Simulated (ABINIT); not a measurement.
# WO3 in ABINIT: convergence with cutoff

Crystal: WO3.

```
W O
1.0
     3.80620    0.00000    0.00000
     0.00000    3.80620    0.00000
     0.00000    0.00000    3.80620
W O
1 3
Direct
  0.00000 0.00000 0.00000
  0.50000 0.00000 0.00000
  0.00000 0.50000 0.00000
  0.00000 0.00000 0.50000
```

The cell comes from a database or a generator and needn't be the stable form of this composition.

- Program: ABINIT 10.8.3 (patched build)
- Task: single point
- Functional: BLYP
- Potentials or basis: SPMS NC PBE v1.0
- Cutoff: 435 eV
- k mesh: 7 × 7 × 7
- Occupations: methfessel-paxton, width 0.05 eV
- Spin: no spin polarisation

These are the settings of the first run; the series varies cutoff, with any setting tied to it.

Hardware: 1 thread of Arm Neoverse V1, on a shared host.

```
cutoff  energy less the tightest run (meV/atom)  gap on the mesh (eV)  SCF cycles  CPU time (s)  peak memory (GiB)
 16 Ha                                  5052.24                 0.531          14            20               0.06
 20 Ha                                  1996.14                 0.683          11            23               0.07
 24 Ha                                   682.21                 0.749          12            30               0.07
 28 Ha                                   200.43                 0.744          11            39               0.08
 34 Ha                                    19.53                 0.759          12            57               0.09
 40 Ha                                     0.86                 0.759          12            80                0.1
 46 Ha                                     0.09                 0.759          12            92               0.11
 54 Ha                                     0.02                 0.759          12           110               0.12
 64 Ha                                     0.00                 0.759          12           160               0.15
```

Against the tightest run, the energy stays within 1 meV/atom from 40 Ha on; the gap on the mesh stays within 0.01 eV from 34 Ha on. The tightest run that finished is the yardstick and may itself not be fully converged.

Caveat, for the tightest run too: spin-orbit coupling is left out, which moves the levels of the heavy elements; an odd mesh through Γ misses points on the zone boundary, where band edges often lie.
